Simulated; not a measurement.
This script for a convergence test of the plane-wave cutoff of LiHF2, space group R-3m with the program through its Python package holds a mistake.

Script `run_ecut.py`:
```python
'''Convergence of LiHF2 with the plane-wave cutoff.'''

import dft as az
import matplotlib.pyplot as plt

crystal = (
    az.Lattice.from_parameters(2.93397, 2.93397, 13.10007, alpha=90, beta=90, gamma=120)
    .space_group(166)
    .atom('Li', [0.0, 0.0, 0.0])
    .atom('H', [2 / 3, 1 / 3, 5 / 6])
    .atom('F', [2 / 3, 1 / 3, 0.74664])
    .primitive()
)

model = (
    crystal.calculation()
    .occupations('fixed')
    .kpoints(mesh=(7, 7, 7))
    .functional(az.Functional.PBESOL)
    .band_table()
)

rows = []
for value in [250, 350, 450, 550, 650]:
    summary = model.basis(value).run(threads=1, pin='off').report()
    rows.append((value, summary['free_energy_ev'] / len(summary['lattice']['sites']), summary['n_iterations'], summary['gap_by_band_count_ev'], summary['n_pw']))

print(' cutoff (eV)   F/atom (eV)    iterations  gap by band count (eV)   plane waves')
for row in rows:
    print(f'{str(row[0]):>12s}  {row[1]:12.5f}  {row[2]:12d}  {row[3]:22.3f}  {row[4]:12d}')

# differences from the last row
for row in rows[:-1]:
    shift = 1000 * (row[1] - rows[-1][1])
    print(f'{row[0]}: {shift:+.2f} meV/atom' + ('  (within 5 meV)' if abs(shift) < 5 else ''))
plt.figure(figsize=(4.5, 3))
plt.plot([str(row[0]) for row in rows], [1000 * (row[1] - rows[-1][1]) for row in rows], 'o-')
plt.xlabel('cutoff (eV)')
plt.ylabel('F - F(last) (meV/atom)')
plt.tight_layout()
plt.savefig('ecut.png', dpi=100)
```

Running `python run_ecut.py` prints:
```text
DeckWarning: basis.ecutwfc = 250 eV is below the records' recommended 420 eV, and the density's cutoff is lower with it unless basis.ecutrho_ratio is high enough to keep the records' density cutoff: compare with a run at a higher cutoff
DeckWarning: basis.ecutrho_ratio 4 (ecutrho = 1000 eV, dense FFT grid 16×16×25): the grid does not resolve the core-correction charge of F (measure 0.10 e/Å^2.5); warned from 0.08. The energy and each atom's force then go with where the atoms sit on the grid: on a 12-atom cubic HfO2 cell under PBE a rigid shift of all atoms moved the force on Hf by 0.18 eV/Å at 0.48, by 0.036 at 0.24 and by 0.007 at 0.11. If this deck is also warned that a cutoff or its ratio is below what is recommended, mend that before anything below. First try basis.xc_grid, which is 1 on this run (the dense grid itself), where it is not refused (2, then 3). Above 1 the core-correction charge is laid on the exchange–correlation grid, and this warning is never given, whether or not the level is enough: its absence clears nothing. Test the level that you keep as below, above all under a meta-GGA. That key's page has a check by the forces of two runs, which can only reject a level. A larger basis.ecutrho_ratio can raise measure and error alike: a --dry-run at basis.xc_grid: 1 prints this line at no cost. To test a result, follow "To test a result" on basis.ecutrho_ratio's page in the input reference, which also [...]
Traceback (most recent call last):
  File "run_ecut.py", line 25, in <module>
    summary = model.basis(value).run(threads=1, pin='off').report()
TypeError: 'dict' object is not callable
```
(Warnings from the package without file and line, shortened.)

Find the fault and give the corrected script.

The fault: report is a dict, not a method. Mended:

```diff
--- before
+++ after
@@ -24,3 +24,3 @@
 for value in [250, 350, 450, 550, 650]:
-    summary = model.basis(value).run(threads=1, pin='off').report()
+    summary = model.basis(value).run(threads=1, pin='off').report
     rows.append((value, summary['free_energy_ev'] / len(summary['lattice']['sites']), summary['n_iterations'], summary['gap_by_band_count_ev'], summary['n_pw']))
```

With that change:

Output of `python run_ecut.py`:
```text
DeckWarning: basis.ecutwfc = 250 eV is below the records' recommended 420 eV, and the density's cutoff is lower with it unless basis.ecutrho_ratio is high enough to keep the records' density cutoff: compare with a run at a higher cutoff
DeckWarning: basis.ecutrho_ratio 4 (ecutrho = 1000 eV, dense FFT grid 16×16×25): the grid does not resolve the core-correction charge of F (measure 0.10 e/Å^2.5); warned from 0.08. The energy and [...]
DeckWarning: basis.ecutwfc = 350 eV is below the records' recommended 420 eV, and the density's cutoff is lower with it unless basis.ecutrho_ratio is high enough to keep the records' density cutoff: compare with a run at a higher cutoff
 cutoff (eV)   F/atom (eV)    iterations  gap by band count (eV)   plane waves
         250    -454.35109             7                   8.324           287
         350    -455.77712             6                   8.309           493
         450    -455.83914             6                   8.307           687
         550    -455.84023             6                   8.308           953
         650    -455.84076             6                   8.307          1201
250: +1489.67 meV/atom
350: +63.65 meV/atom
450: +1.62 meV/atom  (within 5 meV)
550: +0.54 meV/atom  (within 5 meV)
```
(Warnings from the package without file and line, shortened.)

Caveats:
- Along an axis with an odd division the mesh misses the point at one half; a gap read on a finite mesh is an upper bound on this functional's gap.
- Semilocal gaps usually lie well under measured ones.
- This cell is a computed structure, which may not be the phase found in nature.
- Gaps and levels are Kohn-Sham values on a finite set of k-points.
- Shifts are counted from the last row, which is itself no proven limit.
- Finished in 7.4 s on 1 thread of Arm Neoverse V1, on a shared host, peak memory 0.41 GiB.

(Lines on the test bed's own set-up are left out of the output.)
